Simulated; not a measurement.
CuPt: the effect of functional

The system is CuPt.

```
CELL_PARAMETERS angstrom
1.33449 0.77047 4.15781
-1.33449 0.77047 4.15781
0.00000 -1.54093 4.15781
ATOMIC_POSITIONS crystal
Pt 0.50000 0.50000 0.50000
Cu 0.00000 0.00000 0.00000
```

The cell comes from a database or a generator and needn't be the stable form of this composition.

The cell isn't the ideal one: volume scaled by 0.94.

Alike in all runs:

```yaml
Program: an electronic-structure code
Task: single point
Potentials_or_basis: built-in PAW
k_mesh: 11 × 11 × 11
Occupations: fermi-dirac, width 0.05 eV
Spin: no spin polarisation
```

Q: One run gave: pressure 11.3 GPa. Which functional did it use?
A. LDA
B. r2SCAN
C. PBEsol

A: C.

```tsv
functional	cutoff	pressure (GPa)
LDA	420 eV (not typed: the program's choice for these potentials)	4.9
PBEsol	420 eV (not typed: the program's choice for these potentials)	11.3
r2SCAN	500 eV (not typed: the program's choice for these potentials)	15.3
```

Caveats: the PAW data sets come from PBE, with cores solved anew for the run's functional, which leaves a small shift of forces and pressure.

Runs at the PBE level aren't shown here.

Wall-clock times with 2 atoms in the input: PBEsol single point, 7.2 s; LDA single point, 8.3 s; r2SCAN single point, 10 s. They ran on one thread of Intel Xeon at 2.3 GHz. Each time covers all that its run computed. The hosts were shared, and the program was a development build.
